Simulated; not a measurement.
# NiCl₂: levels along high-symmetry lines

```
Ni Cl
1.0
     3.04036   -1.77176    0.00000
     3.04036    1.77176    0.00000
    -2.03642    0.00000    5.78186
Ni Cl
1 2
Direct
  0.00000 0.00000 0.00000
  0.25000 0.25000 0.75000
  0.75000 0.75000 0.25000
```

Atoms are numbered in the order listed.

The geometry is COD entry 5910127, unchecked; take it as a test cell.

Semilocal functionals without U often leave such compounds metallic or with too small a gap, and the real magnetic order may differ.

Other magnetic orders may lie lower; this is the state that the run reached.

All numbers below come from an electronic-structure code, DFT, PBE, all-electron LAPW, scalar-relativistic.

Sampling and basis: a Γ-centred 12×12×7 k mesh, Fermi–Dirac smearing of 0.08 eV, basis error target 1 meV/atom, spin-polarised from start moments Ni1 1.5 μB, ending with a cell moment of 2.00 μB.

Points in fractions of the reciprocal vectors of this cell: Γ (0, 0, 0), C (-0.345, 0.345, 0), C2 (-0.655, -0.345, 0), Y2 (-0.5, -0.5, 0), M2 (-0.5, -0.5, 0.5), D (-0.686, -0.314, 0.5), D2 (-0.314, 0.314, 0.5), A (0, 0, 0.5). The path joins them by straight lines in the order Γ–C–C2–Y2–Γ–M2–D–D2–A; legs that retrace an earlier one aren't tabulated. Energies are in eV from the top of the valence band.

List the spin-down levels at C2 between -20 and 8.5 eV.

-13.81, -13.79, -4.07, -3.53, -3.47, -2.82, -2.24, -2.07, -0.51, -0.31, -0.29, 1.37, 1.40, 6.09, 8.02.

List the spin-up levels at C between -20 and 8.5 eV.

-14.07, -14.06, -4.27, -3.89, -3.77, -3.41, -3.15, -2.68, -1.34, -1.13 (×2), -0.62, -0.54, 5.77, 7.87, 8.37.

List the spin-up levels at D2 between -20 and 8.5 eV.

-14.07, -14.07, -4.28, -3.95, -3.71, -3.46, -3.06, -2.67, -1.34, -1.14, -1.11, -0.66, -0.50, 5.76, 7.69.

What is the band gap?

1.13 eV.

The run behind this (3 atoms in its input) took 4.9 min of wall time on one thread of Arm Neoverse V1. Command: `dft run input.yaml --threads 1 --pin off --max-ram 6144MiB --backend cpu --events-out ev --progress --plain --runs-dir out`. The host was shared, so the time is rough. The program was a development build.
